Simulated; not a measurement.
Clean, relaxed (111) slab of Au (Fm-3m (No. 225)), 3 planes, outer planes Au (top) and Au (bottom):

```yaml
crystal:
  lattice:
    - [5.80279, 0.00000, 0.00000]
    - [-2.90140, 5.02536, 0.00000]
    - [0.00000, 0.00000, 20.73796]
  atoms:
    - { symbol: Au, position: [0.33333, 0.16667, 0.38577] }
    - { symbol: Au, position: [0.33333, 0.66667, 0.38577] }
    - { symbol: Au, position: [0.83333, 0.16667, 0.38577] }
    - { symbol: Au, position: [0.83333, 0.66667, 0.38577] }
    - { symbol: Au, position: [0.66667, 0.33333, 0.50603] }
    - { symbol: Au, position: [0.66667, 0.83333, 0.50603] }
    - { symbol: Au, position: [0.16667, 0.33333, 0.50603] }
    - { symbol: Au, position: [0.16667, 0.83333, 0.50603] }
    - { symbol: Au, position: [0.00000, 0.50000, 0.62629] }
    - { symbol: Au, position: [0.00000, 0.00000, 0.62629] }
    - { symbol: Au, position: [0.50000, 0.50000, 0.62629] }
    - { symbol: Au, position: [0.50000, 0.00000, 0.62629] }
```

Theory: DFT PBE+D3(BJ), scalar-relativistic, plane waves, PAW. Cutoff 420 eV; k points 4×4×1 on the computed 12-atom cell (Γ-centred); Gaussian smearing, width 0.10 eV; no spin polarisation. A dipole correction removes the field between periodic images along c.

Molecules are relaxed on the top face of this slab, one a cell, from one to three starts each, in surface cells of the areas given, and the lowest end is kept. E_ads counts from the clean slab and the free molecule (negative is bound; no zero-point or thermal terms).

```json
{"molecule": "Cl2", "E_ads (eV)": "-0.49", "end": "whole", "shortest contact (Å)": "Cl–Au 2.96", "cell (Å²)": "29"}
{"molecule": "BF3", "E_ads (eV)": "-0.24", "end": "whole", "shortest contact (Å)": "F–Au 3.49", "cell (Å²)": "29"}
```

Q: What do you expect for CH3Cl, with a cell of 29 Å²?

A: E_ads = -0.41 eV; it stays whole, with the shortest contact H–Au 2.90 Å.

Wall time of the runs, where recorded: PBE+D3(BJ) single point (9 runs, 2 to 17 atoms), 0.59 to 40 s each; PBE+D3(BJ) cell relaxation, 4 s; PBE+D3(BJ) relaxation (7 runs, 12 to 17 atoms), 39 s to 18 min each. They ran on 4 threads of various AMD EPYC, Arm Neoverse and Intel Xeon processors. Launch command: `dft run input.yaml --threads 4 --pin off --max-ram 10240MiB --backend cpu --events-out ev --progress --plain --runs-dir out`. The times give a sense of scale, and aren't a controlled comparison. The hosts were shared, so the times are rough. The program was a development build.
